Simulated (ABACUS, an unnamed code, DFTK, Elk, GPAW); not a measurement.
## Equation of state of AlN under PBE

The structure is cubic, space group F-43m (No. 216). Conventional cell: a = 4.368 Å, b = 4.368 Å, c = 4.368 Å, α = 90.00°, β = 90.00°, γ = 90.00°. Around Al (site symmetry -43m) lie 4 N at 1.89 Å. N (site symmetry -43m) has 4 Al at 1.89 Å as nearest neighbours.

Measurements of this composition are mostly on another form, of space group No. 186.

The cell was scaled at fixed shape and fractions and run with GPAW, SG15 ONCV 1.2, cutoff 1100 eV; PBE, k mesh 10 × 10 × 10 on the cell of 2 atoms, fermi-dirac occupations of 0.05 eV, no spin polarisation, no spin-orbit coupling. Energies are those that the program minimises, any entropy of the smearing included.

| V (Å³/atom) | energy over the lowest row (meV/atom) |
| --- | --- |
| 9.7922 | 46.93 |
| 10.0006 | 25.81 |
| 10.2089 | ? |
| 10.4173 | 2.96 |
| 10.6256 | 0.00 |
| 10.8340 | 2.03 |
| 11.0423 | 8.61 |

Task: Fit the third-order Birch-Murnaghan form, give V0, B0 and B′, and predict the energy left open.

Result: With y = (V0/V)^(2/3), E = E0 + (9 V0 B0/16) [(y - 1)³ B′ + (y - 1)² (6 - 4y)]. Least squares through the rows shown give V0 = 10.6413 Å³/atom, E0 = -0.01 meV, B0 = 194.0 GPa (1 eV/Å³ = 160.218 GPa) and B′ = 3.87, with a largest miss of 0.02 meV. At V = 10.2089 the form with these constants gives 11.37 meV; the run gave 11.39 meV an atom. Other set-ups at this level, from all their volumes (Å³/atom, GPa): ABACUS, PseudoDojo NC SR 0.4.1 PBE standard, plane waves: V0 10.652, B0 192.9; the unnamed code, unnamed-code PAW (earlier soft set): V0 10.666, B0 193.3; DFTK, PseudoDojo SR PBE 0.4.1 standard (PBE): V0 10.652, B0 192.9; Elk, all-electron APW+lo, large basis: V0 10.670, B0 192.6.

The fit describes a stiff tetrahedral solid, and the omitted point, 11.37 meV predicted against 11.39 meV computed, shows that the form interpolates well within this volume range. The stiffness comes from short, strongly polar Al-N bonds. Nitrogen has no p shell in its core, so its 2p orbitals are compact and overlap well with the Al 3s and 3p states, while charge transfer to N adds an ionic attraction. On compression, Pauli repulsion and kinetic energy rise faster than the bonding weakens on expansion, which makes the curve steeper on the small-volume side and B′ positive.

The set-ups agree closely on both volume and bulk modulus. The all-electron run gives the largest V0 and the smallest B0, and the fitted run the reverse, but the unnamed-code result breaks a strict inverse order between them. The remaining spread probably reflects the treatment of the cores. A curve for the cubic form alone doesn't establish its energy relative to wurtzite, the known ground state.

Wall-clock, with 2 atoms in the input: PBE equation of state in the unnamed code, 6.1 s on one thread. The unnamed code was a development build.
